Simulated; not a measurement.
A sound run on GaCo (Pm-3m), parallel moments (DFT, LDA, PAW with the program's default frozen-core files, scalar-relativistic):

```yaml
crystal:
  lattice:
    - [2.878, 2.878, 0.0]
    - [2.878, 0.0, 2.878]
    - [2.878, 0.0, -2.878]
  atoms:
    - { symbol: Ga, position: [0.5, 0.25, 0.75] }
    - { symbol: Ga, position: [0.5, 0.75, 0.25] }
    - { symbol: Co, position: [0.0, 0.0, 0.0], spin: 2.0 }
    - { symbol: Co, position: [0.0, 0.5, 0.5], spin: 2.0 }
magnetization:
  spin_polarized: true
kpoints:
  mp_grid: { grid: [10, 10, 10] }
scf:
  occupations: { method: fermi_dirac, width: 0.08 }
  lower_state_search: "off"
hamiltonian:
  xc: lda
  pseudopotentials: { kind: paw }
output:
  forces: true
  stress: true
  eigenvalues: true
  populations: true
  write_density: true
  write_potential: true
  elf: true
  volumetric_format: npy
```

It converged in 19 iterations. The moments died out: the run ends unmagnetised. Pressure -13.20 GPa.

The input is then changed, output keys apart:

```diff
-  mp_grid: { grid: [10, 10, 10] }
+  mp_grid: { grid: [12, 12, 12] }
+basis:
+  ecutrho_ratio: 9
```

**Question.** How does the run end?

**Answer.** Self-consistency was reached. Free energy -17540.8769 eV against -17540.8748 eV, cell moment 0.00 μB, pressure -13.22 GPa. The change did no harm here: the energy is that of the sound run to 1 meV per atom.
```
Engine: dft
Pseudopotentials: kind: paw
Pseudopotential: Ga, paw, valence charge 13, recommended cutoff 420 eV (normal), Ga.paw
Pseudopotential: Co, paw, valence charge 17, recommended cutoff 420 eV (normal), Co.paw
Functional definition: SPW92
  exchange = slater_x
  correlation = pw_c
Crystal: 4 atoms, lattice volume = 47.676 Å³
Basis set: ecut = 420 eV, 941 PW (Γ)
Bands: 39, of which v1, the nominal top of the filled ones, is band 30 counted from 1 (29 counted from 0)
Symmetry: 96 space group operations
Space group: Pm-3m (ITA 221), of the structure as read, at distance tolerance 3.6e-5 Å
Magnetic group: BNS 221.92 (UNI 1594), of the structure as read, at distance tolerance 3.6e-5 Å
k-points: 72 of 1728
Non-local potential: Ga, projectors of the file, l = 0: 2, l = 1: 2, l = 2: 3, l = 3: 1
Non-local potential: Co, projectors of the file, l = 0: 3, l = 1: 2, l = 2: 3, l = 3: 1
PAW form: soft (Blöchl's): semilocal exchange-correlation on the pseudo side does not see the compensation charge
[...]
--- Stress (GPa, compression-positive) ---
      -13.215667       0.000000      -0.000000
        0.000000     -13.215667      -0.000000
       -0.000000       0.000000     -13.215667
  P = ⅓ Tr σ = -13.2157 GPa (-132.157 kbar)
--- Band table (eV; the first three rows and the last of 144) ---
  k-point 0 ↑: bands = ["-77.3733", "-77.3650", "-41.1188", "-41.1188", "-41.1188", "-41.0871", "-41.0871", "-41.0871", "1.2765", "1.2765", "1.3607", "1.3607", "1.3607", "1.6206", "1.6206", "1.6206", "1.7877", "1.7877", "4.4017", "12.4107", "12.4107", "12.4107", "13.9293", "13.9293", "15.7878", "15.7878", "15.7878", "16.2727", "16.2727", "16.9586", "20.3819", "20.3819", "20.3819", "21.3239", "21.3 …
  k-point 1 ↑: bands = ["-77.3731", "-77.3651", "-41.1183", "-41.1182", "-41.1182", "-41.0877", "-41.0876", "-41.0876", "1.2850", "1.2850", "1.3619", "1.3657", "1.3657", "1.6170", "1.6170", "1.6185", "1.7783", "1.7783", "4.5001", "12.1895", "12.4638", "12.4638", "13.9283", "13.9283", "15.7136", "15.7553", "15.7553", "16.1979", "16.1979", "17.1637", "19.1949", "20.0861", "20.0861", "21.4522", "21.4 …
  k-point 2 ↑: bands = ["-77.3727", "-77.3655", "-41.1168", "-41.1167", "-41.1167", "-41.0894", "-41.0892", "-41.0892", "1.3097", "1.3097", "1.3669", "1.3802", "1.3802", "1.6063", "1.6063", "1.6104", "1.7508", "1.7508", "4.7945", "11.6074", "12.6182", "12.6182", "13.9274", "13.9274", "15.5132", "15.6577", "15.6577", "15.9932", "15.9932", "17.3168", "18.1814", "19.7212", "19.7212", "21.0268", "21.0 …
  k-point 71 ↓: bands = ["-77.3691", "-77.3691", "-41.1246", "-41.1246", "-41.1032", "-41.1032", "-41.0823", "-41.0823", "1.3953", "1.3953", "1.4003", "1.4003", "1.5148", "1.5148", "1.5747", "1.5747", "1.6409", "1.6409", "9.1955", "9.1955", "10.8872", "10.8872", "14.3759", "14.3759", "14.4373", "14.4373", "15.0240", "15.0240", "15.5349", "15.5349", "16.5295", "16.5295", "21.2762", "21.2762", "23.0 …
--- Löwdin populations: 4 sites ---
  site symbol       q [e]    m [muB]
     0     Ga     13.3857     0.0000
     1     Ga     13.3857     0.0000
     2     Co     16.4914    -0.0000
     3     Co     16.4914    -0.0000
  spilling = 0.004097 (of n_electrons = 60.000000)
```

Cost: of two timed runs behind this (inputs of 4 atoms), the shorter took 9.2 s of wall time and the longer 14 s, on 2 threads of AMD EPYC 7B13 (Zen 3). Launch command: `dft run input.yaml --threads 2 --pin off --max-ram 6144MiB --backend cpu --events-out ev --progress --plain --runs-dir out`. The hosts were shared, and the program was a development build.
